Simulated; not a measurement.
# HfS (110): surface energy and levels

This session takes HfS and sets out to compute energy, relaxation and work function or band edges of the (110) face.

Program: an electronic-structure code. Level of theory: DFT PBEsol, scalar-relativistic, plane waves, PAW. These are calculated values, not measurements.

1 further run of the same task is left out (set aside as unsound or not needed).

## 1. The starting structure

It takes space group P-6m2 (No. 187, hexagonal). The conventional cell has a = 3.358 Å, b = 3.358 Å, c = 3.407 Å, α = 90.00°, β = 90.00°, γ = 120.00°. Around Hf (site symmetry -6m2) lie 6 S at 2.58 Å. Around S (site symmetry -6m2) lie 6 Hf at 2.58 Å.

Coordinates:

```
Hf S
1.0
     3.35843    0.00000    0.00000
    -1.67921    2.90848    0.00000
     0.00000    0.00000    3.40749
Hf S
1 1
Cartesian
  0.0000 0.0000 0.0000
  1.6792 0.9695 1.7037
```

It goes back to an entry of the Materials Project, which need not be the stable form.

It is the result of an earlier relaxation at this level (volume 16.64 Å³/atom; gap on the mesh: none (metal)).

## 2. The bulk in the cell of the plane

input.yaml reads:

```yaml
crystal:
  lattice:
    - [3.4074946551, 0.0, 0.0]
    - [0.0, 5.8169646834, 0.0]
    - [0.0, 2.9084823417, 1.6792130629]
  atoms:
    - { symbol: Hf, position: [0.0, 0.0, 0.0] }
    - { symbol: S, position: [0.5, 0.3333333333, 0.0] }
basis:
  ecutwfc: 420
kpoints:
  mp_grid: { grid: [10, 6, 20] }
hamiltonian:
  xc: pbesol
scf:
  occupations: { method: gaussian, width: 0.1 }
output:
  forces: true
  stress: true
  eigenvalues: true
  write_density: true
  write_potential: true
  elf: true
  volumetric_format: npy
```

On the command line:

```sh
dft run input.yaml --threads 1 --pin off --max-ram 2560MiB --backend cpu --events-out ev --progress --plain --runs-dir out
```

Output, shortened:

```text
Warning: crystal.symmetry: narrowed to the stabiliser of the k-point mesh — unitary ops 12 → 2; excluded 10 operations that carry a point of the 10×6×20 mesh (shift [0, 0, 0]) off the mesh (the run samples exactly the mesh kpoints.mp_grid names, as under crystal.symmetry.detect: false, [...]
Warning: RAYON_NUM_THREADS=1 ignored (pool sized by the plan → 1); use --threads N
[...]
Pseudopotentials: kind: paw
Pseudopotential: Hf, paw, valence charge 26, recommended cutoff 420 eV (normal), Hf.paw
Pseudopotential: S, paw, valence charge 6, recommended cutoff 420 eV (normal), S.paw
Functional definition: PBEsol
[...]
Crystal: 2 atoms, lattice volume = 33.284 Å³
Basis set: ecut = 420 eV, 635 PW (Γ), exchange–correlation on 48×80×48 points (8 copies of the dense FFT grid, shifted against one another)
Bands: 20, of which v1, the nominal top of the filled ones, is band 16 counted from 1 (15 counted from 0)
Symmetry: 2 space group operations
k-points: 372 of 1200 (time reversal used)
[...]
SCF iter   1: F=—  HF=-16486.225422 eV  |F-HF|=—  |Δ(HF+E_count)|=         —  Δρ=5.65e-3  dr2=1.31e-2  ethr=1.77e-3  ⟨swp⟩=5.0  Hψ=32457  notcnv=0
[...]
SCF iter   7: F=-16486.221368 eV  HF=-16486.221368 eV  |F-HF|=4.37e-11  |Δ(HF+E_count)|=   2.87e-8  Δρ=2.90e-6  dr2=2.01e-9  ethr=1.54e-10  ⟨swp⟩=7.5  Hψ=46491  notcnv=0
[...]
SCF converged after 7 iterations
Free energy (F): -16486.221368 eV
[...]
E sigma→0 (E₀):  -16486.221021 eV
Entropy (-TS):   -0.000694 eV (-0.347 meV/atom)
Fermi energy:    18.967644 eV
[...]
--- Forces (eV/Å), atoms counted from 1 ---
  atom   1  Hf     0.00000000     0.00140819    -0.00037995
  atom   2  S      0.00000000    -0.00140712     0.00037895
[...]
--- Stress (GPa, compression-positive) ---
       -0.046169      -0.000000      -0.000000
       -0.000000      -0.024907      -0.002492
       -0.000000      -0.002492      -0.007511
  P = ⅓ Tr σ = -0.0262 GPa (-0.262 kbar)
--- Band table (eV; the first three rows and the last of 372) ---
  k-point 0: bands = ["-43.5308", "-12.3102", "-12.0425", "-12.0424", "2.5129", "6.4896", "6.4916", "6.4916", "6.4932", "6.4933", "6.5309", "6.5776", "14.9152", "14.9152", "15.1678", "15.7135", "20.6538", "21.5512", "21.5512", "21.9807"]
[...]
```

It took 17 s on 1 thread of Intel Xeon 6975P-C (Granite Rapids), shared host; peak memory 0.57 GiB.

Bulk reference and slab share their plane, in-plane mesh and smearing. Its energy with the smearing taken to zero: -8243.1105 eV/atom.

## 3. The (110) slab

Miller indices refer to the conventional cell of the relaxed bulk, P-6m2 (No. 187): a = 3.358 Å, b = 3.358 Å, c = 3.407 Å, α = 90.00°, β = 90.00°, γ = 120.00°.

Cut from the relaxed bulk: a (110) slab, 10.1 Å thick as cut, with 15 Å of vacuum; its outer planes are HfS (top) and HfS (bottom).

The slab as cut. Its planes from the bottom up:

```tsv
plane	atoms per cell	height over the lowest (Å)
1	HfS	0.00
2	HfS	1.68
3	HfS	3.36
4	HfS	5.04
5	HfS	6.72
6	HfS	8.40
7	HfS	10.08
```

## 4. The slab as cut, atoms at the bulk's places

The cell repeats along c, and a dipole correction in the vacuum removes the field between the copies.

input.yaml reads:

```yaml
crystal:
  lattice:
    - [3.4074946551, 0.0, 0.0]
    - [0.0, 5.8169646834, 0.0]
    - [0.0, 0.0, 25.0752783774]
  atoms:
    - { symbol: Hf, position: [0.0, 0.5, 0.2990993714] }
    - { symbol: S, position: [0.5, 0.8333333333, 0.2990993714] }
    - { symbol: Hf, position: [0.0, 0.0, 0.3660662476] }
    - { symbol: S, position: [0.5, 0.3333333333, 0.3660662476] }
    - { symbol: Hf, position: [0.0, 0.5, 0.4330331238] }
    - { symbol: S, position: [0.5, 0.8333333333, 0.4330331238] }
    - { symbol: Hf, position: [0.0, 0.0, 0.5] }
    - { symbol: S, position: [0.5, 0.3333333333, 0.5] }
    - { symbol: Hf, position: [0.0, 0.5, 0.5669668762] }
    - { symbol: S, position: [0.5, 0.8333333333, 0.5669668762] }
    - { symbol: Hf, position: [0.0, 0.0, 0.6339337524] }
    - { symbol: S, position: [0.5, 0.3333333333, 0.6339337524] }
    - { symbol: Hf, position: [0.0, 0.5, 0.7009006286] }
    - { symbol: S, position: [0.5, 0.8333333333, 0.7009006286] }
basis:
  ecutwfc: 420
kpoints:
  mp_grid: { grid: [10, 6, 1] }
hamiltonian:
  xc: pbesol
scf:
  occupations: { method: gaussian, width: 0.1 }
output:
  forces: true
  stress: true
  eigenvalues: true
efield:
  axis: 3
  dipole_correction: true
  ramp_width: 0.04
```

On the command line:

```sh
dft run input.yaml --threads 1 --pin off --max-ram 2560MiB --backend cpu --events-out ev --progress --plain --runs-dir out
```

Output, shortened:

```text
Warning: RAYON_NUM_THREADS=1 ignored (pool sized by the plan → 1); use --threads N
[...]
[... 4 set-up lines as earlier in the session ...]
[...]
Crystal: 14 atoms, lattice volume = 497.024 Å³
Basis set: ecut = 420 eV, 9755 PW (Γ), exchange–correlation on 48×80×360 points (8 copies of the dense FFT grid, shifted against one another)
Bands: 135, of which v1, the nominal top of the filled ones, is band 112 counted from 1 (111 counted from 0)
[... 1 set-up line as earlier in the session ...]
k-points: 24 of 60 (time reversal used)
[...]
Fermi energy:    6.766105 eV
Dipole field:    D = 0.000001 V/Å  (p = 0.000002 e·Å, saw-weighted, corrected)
Work function:   Φ+ = 3.9212 eV   Φ− = 3.9212 eV
Levels:          The Fermi level and band energies are counted from a zero that moves with the ramp; work functions are not
[...]
--- Forces (eV/Å), atoms counted from 1 ---
  atom   1  Hf     0.00000000     0.71407342     1.08051166
  atom   2  S      0.00000000    -0.35548081    -0.40208494
  atom   3  Hf    -0.00000000    -0.41173405    -0.41139944
  atom   4  S      0.00000000     0.01234591    -0.37368846
  atom   5  Hf     0.00000000    -0.00143463    -0.24557098
  atom   6  S      0.00000000     0.05030956     0.14197117
  atom   7  Hf     0.00000000    -0.04373703     0.00000020
  atom   8  S      0.00000000     0.02758293     0.00000008
[...]
--- Stress (GPa, compression-positive) ---
       -2.520638      -0.000000       0.000000
       -0.000000      -2.000596       0.000000
        0.000000       0.000000      -0.391077
  P = ⅓ Tr σ = -1.6374 GPa (-16.374 kbar)
--- Band table (eV; the first three rows and the last of 24) ---
[...]
```

It took 92 s on 1 thread of Intel Xeon 6975P-C (Granite Rapids), shared host; peak memory 1.4 GiB.

Read from this run: work function 3.92 eV.

## 5. Relaxing the (110) slab

Edit input.yaml of step 4 so:

```diff
@@ -30,4 +30,7 @@
   forces: true
-  stress: true
   eigenvalues: true
+relax:
+  adjacent_minimum: "off"
+  f_tol: 0.02
+  max_steps: 60
 efield:
```

On the command line:

```sh
dft run input.yaml --threads 1 --pin off --max-ram 2560MiB --backend cpu --events-out ev --progress --plain --runs-dir out
```

Output:

```text
Warning: RAYON_NUM_THREADS=1 ignored (pool sized by the plan → 1); use --threads N
Engine: dft, x86_64-unknown-linux-gnu
[... 4 set-up lines as earlier in the session ...]
  exchange = pbesol_x
  correlation = pbesol_c
Crystal: 14 atoms, lattice volume = 497.024 Å³
Basis set: ecut = 420 eV, 9755 PW (Γ), exchange–correlation on 48×80×360 points (8 copies of the dense FFT grid, shifted against one another)
Bands: 135, of which v1, the nominal top of the filled ones, is band 112 counted from 1 (111 counted from 0)
[... 1 set-up line as earlier in the session ...]
k-points: 24 of 60 (time reversal used)
Non-local potential: Hf, projectors of the file, l = 0: 3, l = 1: 2, l = 2: 2, l = 3: 3
Non-local potential: S, projectors of the file, l = 0: 2, l = 1: 2, l = 2: 2
PAW form: soft (Blöchl's): semilocal exchange-correlation on the pseudo side does not see the compensation charge
PAW frozen core: Hf, regenerated for the run's functional, and the local potential with it (the file was generated under x = pbe(κ = 0.804, μ = 0.2195149727645171), c = pbe(β = 0.06672455060314922))
PAW frozen core: S, regenerated for the run's functional, and the local potential with it (the file was generated under x = pbe(κ = 0.804, μ = 0.2195149727645171), c = pbe(β = 0.06672455060314922))
PAW one-centre angular grid: Hf, 590 points (default); XC on 64 Gauss nodes
PAW one-centre angular grid: S, 110 points (default); XC on 64 Gauss nodes
Initial density: superposition of atomic densities (neutral atoms: chi_scale 0, normalization atom), corrected by the library's trained network
Initial wavefunctions: pseudopotential atomic-orbital guess
Functional: x = pbesol(κ = 0.804, μ = 0.12345679012345678), c = pbesol(β = 0.046)
SCF iter   1: F=—  HF=-115397.996565 eV  |F-HF|=—  |Δ(HF+E_count)|=         —  Δρ=5.30e-3  dr2=4.03e-1  ethr=1.77e-3  p=0.000 e·Å  D=1.17e-13 V/Å  ΔV_dip=-0.00 eV  dr2_dipole=1.12e-7  V_vac-E_F(+/−)=3.89/3.89 eV  ⟨swp⟩=7.1  Hψ=13290  notcnv=0  defer=18
efield: sawtooth ramp at fractional position 0.9800 (placed from the atoms, in the widest stretch of the axis that holds none; the zero of the levels goes with the place), width 0.0400; the density the first Hamiltonian is built on has a dipole p = 0.000 e·Å; the dipole correction subtracts the counter field D = 1.17e-13 V/Å, which shifts the + side's vacuum level by -0.00 eV against the − side's; the planar-averaged density in the ramp window peaks in size at 9.2e-6 e/Å³
preconditioner: auto → LDOS  [metal: Δε(μ)=0.014 eV  Ē_g=16.458 eV  σ=0.100 eV  W_gap=0.08  n_scr=132 (ndim 8)  ℏωp=24.1 eV  f_vac=0.475  D(μ)=7.66/eV (n_scr^D=34)  β→1.0]
SCF iter   2: F=—  HF=-115397.991946 eV  |F-HF|=—  |Δ(HF+E_count)|=   4.62e-3  Δρ=2.35e-3  dr2=4.20e-2  ethr=1.80e-4  p=0.000 e·Å  D=6.14e-6 V/Å  ΔV_dip=-0.00 eV  dr2_dipole=8.29e-9  V_vac-E_F(+/−)=3.85/3.85 eV  ⟨swp⟩=3.0  Hψ=6605  notcnv=0  defer=324
SCF iter   3: F=—  HF=-115397.984569 eV  |F-HF|=—  |Δ(HF+E_count)|=   7.38e-3  Δρ=1.05e-3  dr2=1.00e-2  ethr=1.88e-5  p=0.000 e·Å  D=4.06e-6 V/Å  ΔV_dip=-0.00 eV  dr2_dipole=2.65e-9  V_vac-E_F(+/−)=3.88/3.88 eV  ⟨swp⟩=2.3  Hψ=5594  notcnv=0  defer=324
SCF iter   4: F=—  HF=-115397.980723 eV  |F-HF|=—  |Δ(HF+E_count)|=   3.85e-3  Δρ=4.63e-4  dr2=3.22e-3  ethr=4.48e-6  p=0.000 e·Å  D=2.97e-6 V/Å  ΔV_dip=-0.00 eV  dr2_dipole=6.40e-10  V_vac-E_F(+/−)=3.89/3.89 eV  ⟨swp⟩=3.0  Hψ=5768  notcnv=0  defer=324
SCF iter   5: F=—  HF=-115397.980729 eV  |F-HF|=—  |Δ(HF+E_count)|=   5.75e-6  Δρ=2.18e-4  dr2=4.96e-4  ethr=1.44e-6  p=0.000 e·Å  D=2.10e-6 V/Å  ΔV_dip=-0.00 eV  dr2_dipole=2.48e-10  V_vac-E_F(+/−)=3.90/3.90 eV  ⟨swp⟩=2.0  Hψ=4635  notcnv=0  defer=84
SCF iter   6: F=—  HF=-115397.980824 eV  |F-HF|=—  |Δ(HF+E_count)|=   9.49e-5  Δρ=1.00e-4  dr2=5.91e-5  ethr=2.21e-7  p=0.000 e·Å  D=1.38e-6 V/Å  ΔV_dip=-0.00 eV  dr2_dipole=5.72e-10  V_vac-E_F(+/−)=3.91/3.91 eV  ⟨swp⟩=2.0  Hψ=4533  notcnv=0  defer=75
SCF iter   7: F=—  HF=-115397.980855 eV  |F-HF|=—  |Δ(HF+E_count)|=   3.11e-5  Δρ=4.35e-5  dr2=1.20e-5  ethr=2.64e-8  p=0.000 e·Å  D=7.62e-7 V/Å  ΔV_dip=-0.00 eV  dr2_dipole=8.90e-12  V_vac-E_F(+/−)=3.91/3.92 eV  ⟨swp⟩=2.4  Hψ=5451  notcnv=0  defer=75
SCF iter   8: F=-115397.980862 eV  HF=-115397.980863 eV  |F-HF|=1.98e-6  |Δ(HF+E_count)|=   8.24e-6  Δρ=2.16e-5  dr2=4.36e-6  ethr=4.46e-9  p=0.000 e·Å  D=3.25e-7 V/Å  ΔV_dip=-0.00 eV  dr2_dipole=9.32e-12  V_vac-E_F(+/−)=3.92/3.92 eV  ⟨swp⟩=13.7  Hψ=16649  notcnv=0
SCF 1 converged in 8 iterations: F = -115397.980862 eV  dr2 = 4.36e-6
relax step   1: F+E_penalty+E_count = -115397.98086151 eV  Δ(F+E_penalty+E_count) = +0.000e0 eV  max|allowed force component| = 1.080e0 eV/Å  Δτ_max = 0.0000 Å  (8 SCF iters, dr2 threshold 1.00e-5 eV, accepted)
[... 14 lines left out ...]
relax step   2: F+E_penalty+E_count = -115398.31366354 eV  Δ(F+E_penalty+E_count) = -3.328e-1 eV  max|allowed force component| = 2.877e-1 eV/Å  Δτ_max = 0.1948 Å  (8 SCF iters, dr2 threshold 7.30e-5 eV, accepted)
[... 10 lines left out ...]
relax step   3: F+E_penalty+E_count = -115398.32887374 eV  Δ(F+E_penalty+E_count) = -1.521e-2 eV  max|allowed force component| = 7.180e-2 eV/Å  Δτ_max = 0.0312 Å  (7 SCF iters, dr2 threshold 5.17e-6 eV, accepted)
[... 10 lines left out ...]
relax step   4: F+E_penalty+E_count = -115398.33074090 eV  Δ(F+E_penalty+E_count) = -1.867e-3 eV  max|allowed force component| = 1.190e-2 eV/Å  Δτ_max = 0.0143 Å  (7 SCF iters, accepted)
SCF converged after 7 iterations
Free energy (F): -115398.330741 eV
Harris-Foulkes:  -115398.330741 eV  (|F-HF|=9.32e-8)
Internal energy: -115398.282895 eV  (E = F + TS)
E sigma→0 (E₀):  -115398.306818 eV
Entropy (-TS):   -0.047846 eV (-3.418 meV/atom)
Fermi energy:    6.904078 eV
Dipole field:    D = 0.000000 V/Å  (p = 0.000000 e·Å, saw-weighted, corrected)
Work function:   Φ+ = 3.7326 eV   Φ− = 3.7326 eV
Levels:          The Fermi level and band energies are counted from a zero that moves with the ramp; work functions are not
--- Per-component energies (eV) ---
  E_band       = -2301.608284
  E_kinetic    = 3741.612720
  E_local      = -318210.105808  (includes V_loc(G=0)·N_el)
  E_nonlocal   = -8474.746747
  E_hartree    = 156606.600967
  E_xc         = -2766.609837
  E_vxc        = -2487.750304  (∫ρ·V_xc dr)
  E_paw        = -51734.913837  (= ΣΔE_a)
  E_vpaw       = 9916.286812  (= ΣTr[D̂ρ^β])
  E_aug_tail   = 0.000002  (compensation charges beyond the density's cutoff)
  E_efield     = 0.000000  (sawtooth field / dipole correction)
  E_vefield    = 0.000000  (∫n·V_field dr)
  E_ewald      = 105430.688361
  E_core_change = 9.191286  (= ΣΔE_core)
  E_smearing   = -0.047846  (= −TS)
  E_closure    = 0.000000  (closes the sum)
  Σ components = -115398.330741   (vs F -115398.330741, Δ=0.00e0)
--- Forces (eV/Å), atoms counted from 1 ---
  atom   1  Hf     0.00000000     0.00367343    -0.00052104
  atom   2  S      0.00000000     0.00743203     0.00488770
  atom   3  Hf     0.00000000    -0.00643948    -0.01189841
  atom   4  S      0.00000000     0.00268509    -0.00537215
  atom   5  Hf     0.00000000    -0.00206613     0.00081946
  atom   6  S      0.00000000     0.00024430     0.01057691
  atom   7  Hf     0.00000000    -0.01045338    -0.00000005
  atom   8  S      0.00000000    -0.00057286    -0.00000024
  atom   9  Hf     0.00000000    -0.00206639    -0.00081933
  atom  10  S      0.00000000     0.00024416    -0.01057688
  atom  11  Hf     0.00000000    -0.00643927     0.01189871
  atom  12  S      0.00000000     0.00268526     0.00537201
  atom  13  Hf     0.00000000     0.00367347     0.00052121
  atom  14  S      0.00000000     0.00743181    -0.00488778
  max |Σ_I F_I| component: 3.20e-5 eV/Å
--- Band table (eV; the first three rows and the last of 24) ---
  k-point 0: bands = ["-55.7190", "-55.7190", "-55.5314", "-55.5142", "-55.5135", "-55.4404", "-55.4365", "-24.6000", "-24.5932", "-24.4779", "-24.4652", "-24.3752", "-24.3593", "-24.3590", "-24.3559", "-24.2801", "-24.2590", "-24.2200", "-24.2171", "-24.2125", "-24.1946", "-24.1727", "-24.1710", "-24.1627", "-24.1199", "-24.0576", "-24.0350", "-24.0235", "-9.2081", "-8.6897", "-8.0413", "-7.5263", "-7.5187", "-6.9440", "-6.9092", "-5.7242", "-5.7241", "-5.7187", "-5.7181", "-5.6978", "-5.6978", "-5.6873", "-5.6872", "-5.6822", "-5.6822", "-5.6436", "-5.6436", "-5.6411", "-5.6407", "-5.5285", "-5.5272", "-5.5240", "-5.5208", "-5.5127", "-5.5089", "-5.5042", "-5.5022", "-5.5014", "-5.4971", "-5.4965", "-5.4893", "-5.4885", "-5.4760", "-5.4751", "-5.4749", "-5.4655", "-5.4630", "-5.4606", "-5.4540", "-5.4524", "-5.4348", "-5.4340", "-5.4293", "-5.4288", "-5.4269", "-5.4248", "-5.4229", "-5.4146", "-5.4090", "-5.4006", "-5.3881", "-5.3748", "-5.3748", "-5.3689", "-1.0482", "-0.6224", "-0.4052", "-0.1243", "0.6073", "1.2739", "1.2825", "1.8311", "1.8872", "1.8914", "1.9791", "2.2216", "2.3616", "2.4913", "2.7682", "2.7701", "3.1207", "3.1332", "3.2264", "3.5755", "3.6535", "4.0493", "4.6624", "4.9088", "5.5084", "6.2589", "6.4611", "6.5788", "6.8608", "7.1715", "7.2252", "7.5739", "7.8679", "7.8770", "7.9399", "8.0103", "8.0145", "8.4220", "8.5702", "8.6714", "9.1264", "9.3871", "9.5400", "9.5617", "9.7065", "9.8222", "9.8594", "9.8625", "10.0448", "10.1204", "10.2982"]
[... 3 lines left out ...]
--- Relaxed structure (4 steps of the walk, 4 accepted, 0 SCFs on fresh bases) ---
  F+E_penalty+E_count = -115398.33074090 eV   max|allowed force component| = 1.190e-2 eV/Å
  atoms:
    - { symbol: Hf, position: [3.642630543429559e-18, 0.5192195693041497, 0.3062254225822278] }
    - { symbol: S, position: [0.5, 0.8368183261513081, 0.2950830893667217] }
    - { symbol: Hf, position: [-1.7445461701650088e-18, -0.009204728731617989, 0.36449377744978784] }
    - { symbol: S, position: [0.5, 0.3259393912638126, 0.36543774211787705] }
    - { symbol: Hf, position: [-5.155833158659851e-19, 0.49727963372809697, 0.43237111942251916] }
    - { symbol: S, position: [0.5, 0.8316389202266292, 0.43316412146970823] }
    - { symbol: Hf, position: [-3.6791157251982187e-19, -0.0019412075645711597, 0.4999999997175832] }
    - { symbol: S, position: [0.5, 0.33189227514883507, 0.5000000012801704] }
    - { symbol: Hf, position: [-5.155819027102919e-19, 0.49727964118431406, 0.5676288811527077] }
    - { symbol: S, position: [0.5, 0.8316389253245078, 0.5668358777984622] }
    - { symbol: Hf, position: [-1.7445457909881813e-18, -0.009204726730971691, 0.6355062211968961] }
    - { symbol: S, position: [0.5, 0.3259393947398214, 0.6345622587855152] }
    - { symbol: Hf, position: [3.6426325801255926e-18, 0.5192195800503454, 0.693774576811411] }
    - { symbol: S, position: [0.5, 0.8368183390053409, 0.7049169108484132] }
```

It took 6.6 min on 1 thread of Intel Xeon 6975P-C (Granite Rapids), shared host; peak memory 1.5 GiB.

Step by step:

```csv
step,E - E(step 1) (eV/cell),largest force component (eV/Å)
1,0.0000,1.0805
2,-0.3328,0.2877
3,-0.3480,0.0718
4,-0.3499,0.0119
```

Step 1 is the start.

Read from this run: work function 3.73 eV.

Plane-averaged electrostatic potential energy of an electron across the slab, counted from the Fermi level:

(z (Å), V (eV)): (1.67, 3.73), (2.23, 3.73), (2.51, 3.73), (3.06, 3.73), (3.34, 3.73), (3.90, 3.72), (4.46, 3.71), (4.74, 3.68), (5.29, 3.56), (5.57, 3.40), (6.13, 2.49), (6.69, -1.32), (6.97, -5.43), (7.52, -9.88), (7.80, -9.64), (8.36, -7.29), (8.64, -8.90), (9.19, -10.48), (9.75, -7.17), (10.03, -5.64), (10.59, -9.81), (10.87, -10.33), (11.42, -7.53), (11.98, -7.69), (12.26, -9.84), (12.82, -9.84), (13.09, -7.69), (13.65, -7.53), (14.21, -10.33), (14.49, -9.81), (15.05, -5.64), (15.32, -7.17), (15.88, -10.48), (16.44, -8.90), (16.72, -7.29), (17.27, -9.64), (17.55, -9.88), (18.11, -5.43), (18.39, -1.32), (18.95, 2.49), (19.50, 3.40), (19.78, 3.56), (20.34, 3.68), (20.62, 3.71), (21.17, 3.72), (21.73, 3.73), (22.01, 3.73), (22.57, 3.73), (22.85, 3.73), (23.40, 3.73)

## 6. Surface energy and levels of (110)

γ = (E_slab − N E_bulk) / (2A); here N = 14 and A = 19.82 Å².

|  | as cut | relaxed |
| --- | --- | --- |
| surface energy, mean of both faces | 2.26 J/m² | 2.12 J/m² |
| work function | 3.92 eV | 3.73 eV |
| dipole along +c (e·Å/cell) | 0.000 | 0.000 |

How the layers moved (bottom to top):

```tsv
plane	atoms	spacing to the next, as cut (Å)	relaxed (Å)	change (%)	rumpling (Å)
1	HfS	1.679	1.613	-4.0	0.279
2	HfS	1.679	1.700	+1.2	0.024
3	HfS	1.679	1.686	+0.4	0.020
4	HfS	1.679	1.686	+0.4	0.000
5	HfS	1.679	1.700	+1.2	0.020
6	HfS	1.679	1.613	-4.0	0.024
7	HfS				0.279
```

## 7. Outcome

```
                                  quantity      value
surface energy, (110), cut with HfS on top  2.12 J/m²
 work function, (110), cut with HfS on top    3.73 eV
```

What this shows: The outermost spacing of (110) contracts by 4.0 %, and relaxation gains 0.140 J/m² a face. The top plane rumples by 0.28 Å. Spin-orbit coupling is left out for Hf.
